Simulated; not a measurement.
**Relaxing Ba2CaTeO6**

Level of theory: DFT PBE, scalar-relativistic, plane waves, PAW. Cutoff 420 eV, Γ-centred k mesh, Gaussian smearing, no spin polarisation in the final step.

The start is a database structure of Ba2CaTeO6, space group Fm-3m (No. 225).

```
Ba Ca Te O
1.0
     0.00000    4.17680    4.17680
     4.17680    0.00000    4.17680
     4.17680    4.17680    0.00000
Ba Ca Te O
2 1 1 6
Direct
  0.25000 0.25000 0.25000
  0.75000 0.75000 0.75000
  0.00000 0.00000 0.00000
  0.50000 0.50000 0.50000
  0.73100 0.26900 0.26900
  0.26900 0.73100 0.26900
  0.26900 0.73100 0.73100
  0.73100 0.26900 0.73100
  0.26900 0.26900 0.73100
  0.73100 0.73100 0.26900
```

Steps on the 4×4×4 mesh (10 atoms). 4 of 5 steps are shown, and the free energy counts from the last. Trial steps that were taken back and renewals of the plane-wave basis can be among the rows.

```csv
step,ΔF (meV/atom),V (Å³/atom),P (GPa),largest force component (eV/Å)
1,12.3,14.57,5.97,0.241
2,4.7,15.47,-1.29,0.176
3,2.6,15.26,-0.02,0.058
5,0.0,15.24,0.32,0.007
```

A final relaxation ran on a 6×6×6 mesh. The relaxed crystal, Fm-3m (No. 225):

```cif
data_structure
_symmetry_space_group_name_H-M 'Fm-3m'
_symmetry_Int_Tables_number 225
_cell_length_a 8.4874
_cell_length_b 8.4874
_cell_length_c 8.4874
_cell_angle_alpha 90.000
_cell_angle_beta 90.000
_cell_angle_gamma 90.000
_cell_volume 611.40
loop_
_atom_site_label
_atom_site_type_symbol
_atom_site_symmetry_multiplicity
_atom_site_Wyckoff_symbol
_atom_site_fract_x
_atom_site_fract_y
_atom_site_fract_z
_atom_site_occupancy
Ba1 Ba 8 c 0.25000 0.75000 0.75000 1
Ca1 Ca 4 a 0.00000 0.00000 0.00000 1
Te1 Te 4 b 0.50000 0.00000 0.00000 1
O1 O 24 e 0.26965 0.00000 0.00000 1
```

For Ba2CaTeO6, the volume per atom is 15.29 Å³, the density is 5.85 g/cm³ and the energy over the elements is -2.358 eV/atom. The gap on the 6×6×6 mesh is 3.09 eV.

The zero of energy is the elements' standard structures at the same level (O₂ as a molecule); no fitted shifts are applied.

The final run used a 6×6×6 mesh on its 10-atom cell and 0.02 eV smearing. Spin–orbit coupling is left out.

Symmetry constrained the relaxation, so the result can be a saddle point.

Cost: 3 runs of about 1 core-minutes in all, on Arm Neoverse V2 (shared hosts).